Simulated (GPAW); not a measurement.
Runs of GPAW 26.7.0 on Ga2O3. The typed cell holds 10 atoms: a = 5.194 Å, b = 5.408 Å, c = 5.506 Å, α = 56.08°, β = 53.68°, γ = 54.68°. 

```csv
level,potentials or basis,gap on the mesh (eV)
PBEsol,"PAW data sets generated in the run's folder for this functional, pw",2.63
AM05,"PAW data sets generated in the run's folder for this functional, pw",(a)
RPBE,"the program's PAW data sets (release 1.2.1) made for this functional, pw",2.78
PBE,"GPAW PAW data sets (gpaw-data 1.2.1), pw",2.70
```

Alike in all rows: task second-harmonic response; no spin polarisation; cell sheared at random, sigma 0.03, atoms nudged by 0.01 Å; k mesh 4 × 4 × 4; cutoff (eV) 550; smearing fermi-dirac 0.001 eV.

Problem. Estimate the missing entries.

Solution. (a) 2.71.

Caveats: independent particles: no local fields, no excitons, no shift of the gap; the long-wavelength limit can be off by a per cent or two.

A k mesh can miss the band edges, and the runs leave out spin-orbit coupling on Ga.

Timing: 4 timed runs behind this (inputs of 10 atoms) took 14 to 15 min of wall time each, on one thread of Arm Neoverse V2. The hosts were shared with other jobs.
